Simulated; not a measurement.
LiBr (P6_3mc) from LDA to hybrids

All numbers come from a plane-wave code. The values are computed, non-magnetic, and not measurements.

LiBr (P6_3mc) from a database of computed structures, relaxed with r2SCAN. It is hexagonal, P6_3mc (No. 186); a = 4.157 Å, c = 6.689 Å in the conventional setting, 25.03 Å³ an atom. Around Li lie 4 Br at 2.53–2.54 Å; around Br lie 4 Li at 2.53–2.54 Å.

Gaps on the r2SCAN cell, each the least over its mesh and the special points:
```csv
level,k mesh,gap (eV),kind,edges,least direct gap (eV),rough cost
LDA,12×12×4,4.60,direct,Γ,4.60,20 core-seconds
PBE,12×12×4,4.98,direct,Γ,4.98,28 core-seconds
PBE+SOC,12×12×4,4.82,direct,Γ,4.82,80 core-seconds
r2SCAN,12×12×4,5.64,direct,Γ,5.64,40 core-seconds
HSE06,6×6×4,6.15,direct,Γ,6.15,5 core-minutes
HSE06+SOC,6×6×2,5.99,direct,Γ,5.99,18 core-minutes
DDH-PBE0,6×6×4,7.70,direct,Γ,7.70,7 core-minutes
PBE0,6×6×4,6.85,direct,Γ,6.85,5 core-minutes
r2SCAN0,6×6×4,7.20,direct,Γ,7.20,7 core-minutes
Hartree-Fock,6×6×4,12.70,direct,Γ,12.70,7 core-minutes
"G0W0@PBE (298 empty bands, 120 eV, 6×6×2)",6×6×2,7.39,–,Γ (mesh),–,12 core-minutes
```
PBE: smearing of 0.02 eV; the others have fixed occupations.
Wave cutoffs: 420 eV, 500 eV (r2SCAN, r2SCAN0).
The G0W0 gap is PBE's gap over the path plus the quasiparticle shift read on the mesh. G0W0 here is at a finite number of bands, screening cutoff and k mesh, not at the basis limit.
Costs come from shared machines and give only the order; PBE's includes the band path. The runs had 2 threads of Arm Neoverse N1 (shared host).

The HSE06 gap is direct at Γ: 6.15 eV. Spin-orbit coupling changes the PBE gap by -0.15 eV, to 4.82 eV.

r2SCAN covers 56 % of the step from PBE to HSE06, while HSE06 needs about 7 times r2SCAN's cost (on a coarser mesh). Among these functionals the gap stays direct.

Only the levels marked +SOC include spin-orbit coupling.

The meshes of the hybrids are coarse, so their gaps aren't converged to the digits shown.
